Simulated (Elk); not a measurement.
# TbTe: computed DOS

Space group Fm-3m (No. 225). a = 6.110 Å, b = 6.110 Å, c = 6.110 Å, α = 90.00°, β = 90.00°, γ = 90.00°
```
atom  site  symmetry       x       y       z
  Tb    4a      m-3m  0.0000  0.0000  0.0000
  Te    4b      m-3m  0.5000  0.0000  0.0000
```

The runs use the primitive cell with vectors (0.000, 3.055, 3.055), (3.055, 0.000, 3.055), (3.055, 3.055, 0.000) Å, to which the k mesh refers.

Symmetry: Fm-3m, No. 225, cubic system. Conventional cell: a = 6.110 Å, b = 6.110 Å, c = 6.110 Å, α = 90.00°, β = 90.00°, γ = 90.00°. Tb (site symmetry m-3m) is surrounded by 6 Te at 3.06 Å. Around Te (site symmetry m-3m) lie 6 Tb at 3.06 Å.

The cell comes from COD entry 1539731, which wasn't checked; take it as a given geometry.

Semilocal functionals without a Hubbard term describe localised f shells poorly; where the shell is localised, the real material differs.

Runs of this kind can end on a higher state of the open shell or of the magnetic order, so this needn't be the ground state of the method.

No spin–orbit coupling, which matters for the heavy atoms here.

Level of theory: Elk 11.2.3 with local patches, DFT, PBE, all-electron APW+lo, Dirac cores, scalar-relativistic bands.

Settings: a Γ-centred 8×8×8 k mesh, Fermi–Dirac smearing of 0.0816 eV, R·Kmax = 8 on the mean sphere radius, lmax = 10, spin-polarised from start moments Tb1 up, ending with a cell moment of 5.53 μB; no run of a second program bears this one out, and levels, gaps and moments can depend on Elk's basis and start.

(1) Which of the resolved shells contributes most within 0.3 eV of the Fermi level?

(2) Where is the centre of the filled Tb f states between -15 eV and the top of the filled states?

(3) Tabulate the density of states.

## Answers

(1) Tb f, with 91 % of all states there; Tb d follows with 2 %.

(2) -3.23 eV from the Fermi level.

(3) States per eV and cell, averaged over 0.4 eV, from -12.8 to 6.6 eV, with energies (bin centres) from the Fermi level; empty bins are left out. The partial columns, the largest 5 alone, are parts inside the muffin-tin spheres by angular momentum, or the part between the spheres (interstitial), summed over atoms of an element and both spins.
```json
{"E (eV)": "-12.7", "spin-up": "0.12", "spin-down": "0.10", "Tb f": "0.00", "interstitial": "0.06", "Tb d": "0.00", "Te p": "0.00", "Te s": "0.14"}
{"E (eV)": "-12.4", "spin-up": "0.56", "spin-down": "0.48", "Tb f": "0.00", "interstitial": "0.27", "Tb d": "0.01", "Te p": "0.00", "Te s": "0.72"}
{"E (eV)": "-12.0", "spin-up": "1.47", "spin-down": "1.46", "Tb f": "0.01", "interstitial": "0.68", "Tb d": "0.04", "Te p": "0.00", "Te s": "2.11"}
{"E (eV)": "-11.6", "spin-up": "0.44", "spin-down": "0.55", "Tb f": "0.00", "interstitial": "0.22", "Tb d": "0.01", "Te p": "0.00", "Te s": "0.72"}
{"E (eV)": "-6.2", "spin-up": "0.01", "spin-down": "0.00", "Tb f": "0.00", "interstitial": "0.00", "Tb d": "0.00", "Te p": "0.00", "Te s": "0.00"}
{"E (eV)": "-5.8", "spin-up": "0.17", "spin-down": "0.10", "Tb f": "0.00", "interstitial": "0.14", "Tb d": "0.01", "Te p": "0.09", "Te s": "0.00"}
{"E (eV)": "-5.4", "spin-up": "0.64", "spin-down": "0.45", "Tb f": "0.02", "interstitial": "0.55", "Tb d": "0.05", "Te p": "0.37", "Te s": "0.01"}
{"E (eV)": "-5.0", "spin-up": "1.01", "spin-down": "0.88", "Tb f": "0.07", "interstitial": "0.92", "Tb d": "0.08", "Te p": "0.66", "Te s": "0.02"}
{"E (eV)": "-4.7", "spin-up": "0.66", "spin-down": "0.79", "Tb f": "0.10", "interstitial": "0.67", "Tb d": "0.06", "Te p": "0.51", "Te s": "0.01"}
{"E (eV)": "-4.3", "spin-up": "7.27", "spin-down": "0.44", "Tb f": "6.06", "interstitial": "0.78", "Tb d": "0.11", "Te p": "0.68", "Te s": "0.01"}
{"E (eV)": "-3.9", "spin-up": "11.45", "spin-down": "1.45", "Tb f": "10.16", "interstitial": "1.25", "Tb d": "0.25", "Te p": "1.13", "Te s": "0.01"}
{"E (eV)": "-3.5", "spin-up": "2.41", "spin-down": "2.12", "Tb f": "1.10", "interstitial": "1.43", "Tb d": "0.37", "Te p": "1.51", "Te s": "0.01"}
{"E (eV)": "-3.1", "spin-up": "1.40", "spin-down": "1.09", "Tb f": "0.40", "interstitial": "0.86", "Tb d": "0.19", "Te p": "0.96", "Te s": "0.00"}
{"E (eV)": "-2.7", "spin-up": "0.64", "spin-down": "0.38", "Tb f": "0.14", "interstitial": "0.35", "Tb d": "0.07", "Te p": "0.42", "Te s": "0.00"}
{"E (eV)": "-2.3", "spin-up": "0.22", "spin-down": "0.08", "Tb f": "0.04", "interstitial": "0.10", "Tb d": "0.02", "Te p": "0.13", "Te s": "0.00"}
{"E (eV)": "-2.0", "spin-up": "0.06", "spin-down": "0.00", "Tb f": "0.01", "interstitial": "0.02", "Tb d": "0.00", "Te p": "0.03", "Te s": "0.00"}
{"E (eV)": "-1.6", "spin-up": "0.01", "spin-down": "0.00", "Tb f": "0.00", "interstitial": "0.00", "Tb d": "0.00", "Te p": "0.00", "Te s": "0.00"}
{"E (eV)": "-1.2", "spin-up": "0.04", "spin-down": "0.03", "Tb f": "0.00", "interstitial": "0.04", "Tb d": "0.02", "Te p": "0.00", "Te s": "0.00"}
{"E (eV)": "-0.8", "spin-up": "0.13", "spin-down": "0.18", "Tb f": "0.04", "interstitial": "0.16", "Tb d": "0.08", "Te p": "0.01", "Te s": "0.00"}
{"E (eV)": "-0.4", "spin-up": "0.23", "spin-down": "1.00", "Tb f": "0.61", "interstitial": "0.37", "Tb d": "0.18", "Te p": "0.03", "Te s": "0.00"}
{"E (eV)": "0.0", "spin-up": "0.36", "spin-down": "9.74", "Tb f": "9.10", "interstitial": "0.62", "Tb d": "0.25", "Te p": "0.05", "Te s": "0.00"}
{"E (eV)": "0.4", "spin-up": "0.51", "spin-down": "7.46", "Tb f": "7.15", "interstitial": "0.45", "Tb d": "0.26", "Te p": "0.05", "Te s": "0.00"}
{"E (eV)": "0.7", "spin-up": "0.67", "spin-down": "0.63", "Tb f": "0.33", "interstitial": "0.48", "Tb d": "0.36", "Te p": "0.06", "Te s": "0.01"}
{"E (eV)": "1.1", "spin-up": "0.82", "spin-down": "0.70", "Tb f": "0.22", "interstitial": "0.62", "Tb d": "0.51", "Te p": "0.07", "Te s": "0.01"}
{"E (eV)": "1.5", "spin-up": "0.78", "spin-down": "0.85", "Tb f": "0.16", "interstitial": "0.67", "Tb d": "0.60", "Te p": "0.07", "Te s": "0.02"}
{"E (eV)": "1.9", "spin-up": "1.34", "spin-down": "0.79", "Tb f": "0.09", "interstitial": "0.84", "Tb d": "0.92", "Te p": "0.07", "Te s": "0.03"}
{"E (eV)": "2.3", "spin-up": "1.97", "spin-down": "0.97", "Tb f": "0.06", "interstitial": "1.10", "Tb d": "1.35", "Te p": "0.10", "Te s": "0.04"}
{"E (eV)": "2.7", "spin-up": "1.60", "spin-down": "1.64", "Tb f": "0.06", "interstitial": "1.21", "Tb d": "1.47", "Te p": "0.12", "Te s": "0.04"}
{"E (eV)": "3.1", "spin-up": "1.20", "spin-down": "1.83", "Tb f": "0.05", "interstitial": "1.07", "Tb d": "1.45", "Te p": "0.14", "Te s": "0.05"}
{"E (eV)": "3.4", "spin-up": "1.55", "spin-down": "1.26", "Tb f": "0.04", "interstitial": "0.97", "Tb d": "1.39", "Te p": "0.15", "Te s": "0.06"}
{"E (eV)": "3.8", "spin-up": "1.02", "spin-down": "1.43", "Tb f": "0.04", "interstitial": "0.90", "Tb d": "1.08", "Te p": "0.15", "Te s": "0.08"}
{"E (eV)": "4.2", "spin-up": "0.85", "spin-down": "1.58", "Tb f": "0.04", "interstitial": "0.92", "Tb d": "1.01", "Te p": "0.13", "Te s": "0.10"}
{"E (eV)": "4.6", "spin-up": "0.55", "spin-down": "0.97", "Tb f": "0.02", "interstitial": "0.62", "Tb d": "0.51", "Te p": "0.09", "Te s": "0.07"}
{"E (eV)": "5.0", "spin-up": "0.76", "spin-down": "0.63", "Tb f": "0.02", "interstitial": "0.60", "Tb d": "0.38", "Te p": "0.11", "Te s": "0.05"}
{"E (eV)": "5.4", "spin-up": "0.82", "spin-down": "0.77", "Tb f": "0.02", "interstitial": "0.73", "Tb d": "0.36", "Te p": "0.12", "Te s": "0.04"}
{"E (eV)": "5.8", "spin-up": "0.31", "spin-down": "0.84", "Tb f": "0.02", "interstitial": "0.54", "Tb d": "0.25", "Te p": "0.08", "Te s": "0.02"}
{"E (eV)": "6.1", "spin-up": "0.04", "spin-down": "0.37", "Tb f": "0.01", "interstitial": "0.20", "Tb d": "0.09", "Te p": "0.02", "Te s": "0.01"}
{"E (eV)": "6.5", "spin-up": "0.36", "spin-down": "0.08", "Tb f": "0.01", "interstitial": "0.17", "Tb d": "0.14", "Te p": "0.06", "Te s": "0.00"}
```

The Elk run behind this (2 atoms in its input) took 5.7 min of wall time on one thread (processor not recorded).
